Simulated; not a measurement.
Wires are cut from relaxed bulk AlAs (F-43m, 23.49 Å³/atom, gap on the mesh 1.50 eV); atoms and period are relaxed, and energies count from that bulk.

These are results of DFT PBE, scalar-relativistic, plane waves, PAW, not measurements.

Cutoff 420 eV, Gaussian smearing of 0.05 eV, energies at zero smearing, symmetry of each start kept, collinear spin where a moment is listed.

```tsv
start	atoms	k mesh	excess energy (eV per host atom)	line energy (eV/Å)	period (Å)	gap on the mesh (eV)	highest filled level or Fermi level under vacuum (eV)	size of the moment (μB per cell)
[001] wire, 8 host atoms a period*	8	1×1×6	0.683	0.920	5.942	0.92	5.15	0.00
[001] wire, 12 host atoms a period*	12	1×1×6	0.472	1.251	4.527	0	4.12	0.00
```

* ends far from its start.

Each run keeps its start's symmetry and one magnetic start, so lower states can exist.

Cost: 2 runs of about 2.3 core-hours in all, on Arm Neoverse V2 (shared hosts).